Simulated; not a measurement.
# CdIn₂O₄: Quadrupolar parameters

The cell is a computed structure from the Materials Project (it need not be an observed phase), ions relaxed with PBE at fixed cell.

Space group Fd-3m:1 (No. 227); a = 9.2220 Å.

```
site  Wyckoff  site symmetry       x       y       z
  Cd       8a           -43m  0.7500  0.7500  0.2500
  In      16d           .-3m  0.1250  0.3750  0.8750
   O      32e            .3m  0.3624  0.3624  0.8624
```

One atom of each set is listed; the run and its k-mesh use a cell of 14 atoms with edges of 6.52, 6.52, 6.52 Å.

All values are calculated (DFT, PBE, plane waves and PAW, scalar-relativistic, 420 eV cutoff, Γ-centred 5×5×5 k-points, Fermi–Dirac smearing 0.02 eV), not measured.

V_zz is the principal component of the electric field gradient with the largest magnitude, η = (V_xx − V_yy)/V_zz and C_Q = eQV_zz/h. ν_Q = 3|C_Q|/[2I(2I − 1)].

¹¹³In: I = 9/2, Q = 761.0 mb; O-17: I = 5/2, Q = -25.58 mb. Nuclear quadrupole moments: year-2017 set (Pyykkö).

Problem. What field gradients does the calculation give at each kind of site?

Solution. 

```tsv
site	atoms	first shell	C_Q (MHz)	η	ν_Q (MHz)
In	4	6 O at 2.20 Å	-87.9	0.00	3.66
O	8	3 In at 2.20 Å, 1 Cd at 2.20 Å	-1.11	0.00	0.166
```

An axis of threefold or higher order runs through In and O, so V_zz lies along it and η is zero.

Cd has no stable isotope with a ground-state quadrupole moment in the table, so these sites are left out.

Without spin–orbit coupling (the program notes it for Cd and In) the gradients can shift by some per cent, and by up to a factor of two, as the program warns.

Timing: the run behind this (14 atoms in its input) needed 17 s of wall time on one thread of Intel Xeon 6975P-C (Granite Rapids). The command was `dft run input.yaml --threads 1 --pin off --max-ram 2560MiB --backend cpu --events-out ev --progress --plain --runs-dir out`. The host was shared, so the time is rough. The program was a development build.
